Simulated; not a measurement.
## Sb$_{2}$Os, vacancy hop by nudged elastic band

Input:

```yaml
crystal:
  lattice:
    - [11.991532, 0.0, 0.0]
    - [0.0, 6.747266, 0.0]
    - [0.0, 0.0, 6.482568]
  atoms:
    - { symbol: Sb, position: [0.09086018, 0.35896304, 0.00461401] }
    - { symbol: Sb, position: [0.41052826, 0.63816446, -0.0018934] }
    - { symbol: Sb, position: [0.16240676, 0.85649239, 0.24922418] }
    - { symbol: Os, position: [-0.00214078, 0.00127422, 0.00019316] }
    - { symbol: Os, position: [0.25095181, 0.49629944, 0.25517385] }
    - { symbol: Sb, position: [0.08727222, 0.36125873, 0.49697184] }
    - { symbol: Sb, position: [0.40970846, 0.64790043, 0.49792574] }
    - { symbol: Sb, position: [0.3396233, 0.14252033, 0.74925589] }
    - { symbol: Sb, position: [0.15999683, 0.8661315, 0.7494633] }
    - { symbol: Os, position: [0.00229285, -0.00055422, 0.50529642] }
    - { symbol: Os, position: [0.25134137, 0.50019656, 0.74963292] }
    - { symbol: Sb, position: [0.59011308, 0.35860701, -0.00383375] }
    - { symbol: Sb, position: [0.90830428, 0.64275906, -0.00221599] }
    - { symbol: Sb, position: [0.84032628, 0.13651814, 0.25493578] }
    - { symbol: Sb, position: [0.66083971, 0.86154671, 0.25444071] }
    - { symbol: Os, position: [0.4998824, 0.00049896, -0.00684775] }
    - { symbol: Os, position: [0.7509795, 0.49743574, 0.24921943] }
    - { symbol: Sb, position: [0.59084847, 0.35979829, 0.49958142] }
    - { symbol: Sb, position: [0.91065532, 0.63587219, 0.49685059] }
    - { symbol: Sb, position: [0.84217019, 0.13922551, 0.74859827] }
    - { symbol: Sb, position: [0.65876327, 0.86012419, 0.74943021] }
    - { symbol: Os, position: [0.50041918, 0.00224757, 0.49840283] }
    - { symbol: Os, position: [0.74945436, 0.50350543, 0.75147158] }
kpoints:
  mp_grid: { grid: [2, 2, 2] }
magnetization:
  spin_polarized: false
scf:
  occupations: { method: fermi_dirac, width: 0.1 }
hamiltonian:
  pseudopotentials: { kind: paw }
  xc: pbe
basis:
  ecutwfc: 420
neb:
  images: 5
  relax_end_points: true
  climbing: true
  f_tol: 0.05
  max_iterations: 40
  order_check: false
  final_atoms:
    - { symbol: Sb, position: [0.09086018, 0.35896304, 0.00461401] }
    - { symbol: Sb, position: [0.41052826, 0.63816446, -0.0018934] }
    - { symbol: Sb, position: [0.34056153, 1.13549959, 0.24781678] }
    - { symbol: Os, position: [-0.00214078, 0.00127422, 0.00019316] }
    - { symbol: Os, position: [0.25095181, 0.49629944, 0.25517385] }
    - { symbol: Sb, position: [0.08727222, 0.36125873, 0.49697184] }
    - { symbol: Sb, position: [0.40970846, 0.64790043, 0.49792574] }
    - { symbol: Sb, position: [0.3396233, 0.14252033, 0.74925589] }
    - { symbol: Sb, position: [0.15999683, 0.8661315, 0.7494633] }
    - { symbol: Os, position: [0.00229285, -0.00055422, 0.50529642] }
    - { symbol: Os, position: [0.25134137, 0.50019656, 0.74963292] }
    - { symbol: Sb, position: [0.59011308, 0.35860701, -0.00383375] }
    - { symbol: Sb, position: [0.90830428, 0.64275906, -0.00221599] }
    - { symbol: Sb, position: [0.84032628, 0.13651814, 0.25493578] }
    - { symbol: Sb, position: [0.66083971, 0.86154671, 0.25444071] }
    - { symbol: Os, position: [0.4998824, 0.00049896, -0.00684775] }
    - { symbol: Os, position: [0.7509795, 0.49743574, 0.24921943] }
    - { symbol: Sb, position: [0.59084847, 0.35979829, 0.49958142] }
    - { symbol: Sb, position: [0.91065532, 0.63587219, 0.49685059] }
    - { symbol: Sb, position: [0.84217019, 0.13922551, 0.74859827] }
    - { symbol: Sb, position: [0.65876327, 0.86012419, 0.74943021] }
    - { symbol: Os, position: [0.50041918, 0.00224757, 0.49840283] }
    - { symbol: Os, position: [0.74945436, 0.50350543, 0.75147158] }
```

Launch command:

```bash
dft run input.yaml --threads 4 --pin off --max-ram 8192MiB --backend cpu --events-out ev --progress --plain --runs-dir out
```

Origin of the cell: a database entry, scaled a little.

The cell is 2×1×2 cells of Sb2Os with one Sb taken out; atom 3 (Sb) hops into the empty site, 2.85 Å away before the end points are relaxed. All atoms were shaken by about 0.02 Å first.

Output (shortened):

```
SCF iter   1: F=—  HF=-188339.351713 eV  Δρ=5.64e-3  dr2=8.02e-1  defer=28
SCF iter   2: F=—  HF=-188339.313784 eV  Δρ=2.77e-3  dr2=1.21e-1  defer=59
SCF iter   3: F=—  HF=-188339.302058 eV  Δρ=1.45e-3  dr2=3.61e-2  defer=59
[… 4 lines left out …]
SCF iter   8: F=—  HF=-188339.297971 eV  Δρ=1.62e-5  dr2=3.03e-6  defer=48
SCF iter   9: F=—  HF=-188339.297971 eV  Δρ=6.74e-6  dr2=5.72e-7  defer=48
SCF iter  10: F=-188339.297971 eV  HF=-188339.297971 eV  Δρ=2.49e-6  dr2=5.71e-8
NEB iter   1: max|band force component| = 1.150e0 eV/Å  barrier→ = 1.7305 eV  barrier← = 1.7305 eV  Δτ_max = 0.2000 Å  (70 SCF iters)
NEB iter   2: max|band force component| = 1.103e0 eV/Å  barrier→ = 2.0756 eV  barrier← = 2.0756 eV  Δτ_max = 0.1307 Å  (48 SCF iters)
NEB iter   3: max|band force component| = 3.419e-1 eV/Å  barrier→ = 1.5738 eV  barrier← = 1.5739 eV  CI = image 3  Δτ_max = 0.0234 Å  (45 SCF iters)
NEB iter   4: max|band force component| = 2.097e-1 eV/Å  barrier→ = 1.5645 eV  barrier← = 1.5645 eV  CI = image 3  Δτ_max = 0.0312 Å  (35 SCF iters)
NEB iter   5: max|band force component| = 7.420e-2 eV/Å  barrier→ = 1.5627 eV  barrier← = 1.5627 eV  CI = image 3  Δτ_max = 0.0062 Å  (33 SCF iters)
NEB iter   6: max|band force component| = 4.961e-2 eV/Å  barrier→ = 1.5624 eV  barrier← = 1.5624 eV  CI = image 3  Δτ_max = 0.0000 Å  (30 SCF iters)
--- NEB band (7 images, 6 band iterations, 261 SCF iterations, 105 more in tests of the images' electronic states and relaxations of end points) ---
  forward barrier  = 1.562394 eV
  backward barrier = 1.562416 eV
  lagrangian_above_aufbau_ev (what the smearing adds, to first order; not taken off the barriers): saddle image -0.337761 eV, end points -0.115921 and -0.117079 eV
  climbing image's point = of an order that was not read
  energies are F+E_penalty+E_count in eV, relative to image 0
  image     s (Å)  Δ vs image 0  max|band force component| (eV/Å)
      0    0.0000      0.000000                                 —
      1    0.5329      0.188825                          1.059e-2
      2    1.0660      0.824990                          4.961e-2
  *   3    1.5993      1.562394                          1.780e-2
      4    2.1307      0.826574                          4.664e-2
      5    2.6620      0.190219                          1.003e-2
      6    3.1932     -0.000022                                 —
```

The converged band:

```csv
image,path over all atoms (Å),ΔF (eV),Sb x,y,z (Å)
0,0.00,0.000,1.84,5.78,1.62
1,0.53,0.189,2.22,6.13,1.62
2,1.07,0.825,2.64,6.43,1.62
3,1.60,1.562,3.00,6.75,1.62
4,2.13,0.827,3.36,7.06,1.62
5,2.66,0.190,3.78,7.37,1.62
6,3.19,0.000,4.16,7.71,1.62
```

Highest image (3), forces in eV/Å:

```xyz
23
Lattice="11.992 0.000 0.000 0.000 6.747 0.000 0.000 0.000 6.483" Properties=species:S:1:pos:R:3:forces:R:3 pbc="T T T" image=3
Sb    1.111    2.454    0.016   -0.001   -0.003    0.000
Sb    4.889    4.296    0.016    0.000    0.002    0.002
Sb    3.001    6.749    1.619    0.005   -0.004    0.000
Os    0.042    0.047    0.025   -0.001   -0.003   -0.005
Os    3.000    3.377    1.619    0.000    0.004    0.000
Sb    1.111    2.454    3.223   -0.001   -0.003    0.000
Sb    4.889    4.296    3.222    0.000    0.002   -0.002
Sb    4.112    0.964    4.861    0.000   -0.005    0.000
Sb    1.889    5.787    4.861   -0.001    0.005    0.000
Os    0.042    0.047    3.214   -0.001   -0.003    0.005
Os    3.001    3.375    4.861    0.000    0.001    0.000
Sb    7.082    2.373    0.017   -0.002   -0.007   -0.017
Sb   10.910    4.378    0.017    0.002    0.007   -0.018
Sb   10.095    0.952    1.619   -0.008   -0.008    0.000
Sb    7.898    5.799    1.619    0.008    0.008    0.000
Os    5.959   -0.043    0.026    0.000    0.003   -0.004
Os    8.996    3.376    1.619    0.000    0.000    0.000
Sb    7.082    2.373    3.222   -0.002   -0.007    0.017
Sb   10.910    4.378    3.222    0.002    0.007    0.018
Sb   10.170    0.961    4.861   -0.006    0.002    0.000
Sb    7.821    5.790    4.861    0.006   -0.003    0.000
Os    5.959   -0.043    3.212    0.000    0.003    0.004
Os    8.996    3.375    4.861    0.000    0.000    0.000
```

Barrier of this path: 1.56 eV forwards, 1.56 eV backwards, after 6 band iterations.

Caveats: no moments, though an odd count or open d shells may carry them; no spin-orbit coupling, though heavy elements are present; the k mesh is coarse if the cell is a metal; a small cell with a neutral vacancy and no spin, whose shape can make like sites unlike; the cell is held at a rescaled volume, and strain moves barriers; the hop was drawn among near neighbours and need not be the easiest path; few images and a loose tolerance, and neither the top nor the ends were tested for their order.

Time: 19 min on 4 threads of Arm Neoverse V1, with other jobs on the host, peak memory 4.8 GiB, from the program's own first density.
